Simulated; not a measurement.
**CuI: the effect of functional**

Crystal: CuI.

```xyz
4
Lattice="4.3945 0.0000 0.0000 -2.1973 3.8058 0.0000 0.0000 0.0000 7.2291" Properties=species:S:1:pos:R:3 pbc="T T T"
I     2.1973    1.2686    6.3977
I     0.0000    2.5372    2.7832
Cu    2.1973    1.2686    3.6145
Cu    0.0000    2.5372    0.0000
```

Measurements of this composition are mostly on another form, of space group No. 216.

The cell isn't the ideal one: volume scaled by 1.06.

Alike in all runs:

* Program: an electronic-structure code
* Task: single point
* Potentials or basis: all-electron LAPW, scalar-relativistic
* Cutoff: 250 eV (chosen from the basis error)
* Basis error allowed: 0.002 eV/atom
* k mesh: 7 × 7 × 4
* Occupations: fermi-dirac, width 0.05 eV
* Spin: no spin polarisation

| functional | gap on the mesh (eV) | pressure (GPa) | largest force (eV/Å) |
| --- | --- | --- | --- |
| LDA | 0.79 | -6.3 | 0.05 |
| PBEsol | 0.86 | -4.7 | 0.07 |
| r2SCAN | ? | ? | ? |

Q: What does the run with functional r2SCAN give?

A: gap on the mesh 1.43 eV; pressure -3.3 GPa; largest force 0.08 eV/Å.

Caveats: spin-orbit coupling is left out, which moves the levels of the heavy elements.

Wall time of the runs with 4 atoms in the input: LDA single point, 34 s; PBEsol single point, 38 s; r2SCAN single point, 39 s. They ran on 2 threads of Arm Neoverse V2. The times give a sense of scale, and aren't a controlled comparison. The hosts were shared, and the program was a development build.
